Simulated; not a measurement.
The system is Ag.

```
Ag
1.0
     0.00000    2.04275    2.04275
     2.04275    0.00000    2.04275
     2.04275    2.04275    0.00000
Ag
1
Direct
  0.00000 0.00000 0.00000
```

| Quantity | Value |
| --- | --- |
| Program | unnamed code |
| Task | relaxation of cell and atoms |
| Functional | RPBE |
| Dispersion | D3(BJ) |
| Potentials or basis | all-electron LAPW, scalar-relativistic |
| Basis error allowed | 0.001 eV/atom |
| k mesh | 11 × 11 × 11 |
| Occupations | fermi-dirac, width 0.05 eV |
| Spin | no spin polarisation |

At the start: volume 17.05 Å³/atom.

Problem. Where does the relaxation end?

Solution. Over 5 steps the energy falls by 281.9 meV/atom and the volume is 14.20 Å³/atom (-16.7 %); space group Fm-3m (No. 225, to 0.05 Å).

Step by step:
```
step  energy change (eV)  largest force (eV/Å)  volume (Å³)
   1              0.0000                0.0000        17.05
   2             -0.2711                0.0000        14.67
   3             -0.2790                0.0000        13.96
   4             -0.2819                0.0000        14.20
   5             -0.2819                0.0000        14.20
```

Final structure:
```
Ag
1.0
     0.00000    1.92195    1.92195
     1.92195    0.00000    1.92195
     1.92195    1.92195    0.00000
Ag
1
Direct
  0.00000 0.00000 0.00000
```

Caveat: the volume moved by over 15 %; the volume moved by -17 % from the deposited cell, more than functionals usually miss.

Run time: the RPBE+D3(BJ) cell relaxation behind this took 15 s of wall time on one thread of Arm Neoverse V1, with a peak memory of 0.26 GiB. Command: `dft run input.yaml --threads 1 --pin off --max-ram 3072MiB --backend cpu --events-out ev --progress --plain --runs-dir out`. The host was shared with other jobs. The program was a development build.
